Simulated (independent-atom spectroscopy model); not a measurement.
## CdCu₂GeS₄: electron backscattering and penetration

Material: CdCu₂GeS₄, density 4.605 g/cm³ (from a cell in the Crystallography Open Database). Monte Carlo simulation with 6000 electron tracks, free-atom Dirac elastic cross sections and the Joy-Luo stopping power; no straggling, secondaries or channelling.

Beam tilt 0° from the normal.

```
beam (keV)  backscatter coefficient  mean exit energy / beam energy  depth holding 99 % of tracks (nm)  median deposition depth (nm)  radius holding 90 % of exits (nm)
        10                     0.28                            0.69                                630                           200                                350
        30                     0.29                            0.69                               3800                          1200                               2300
        50                     0.30                            0.68                               9200                          2900                               5400
```

Run: 2.7 s of CPU time on 1 thread of Intel(R) Xeon(R) Processor @ 2.60GHz (shared host), peak memory 0.87 GiB.
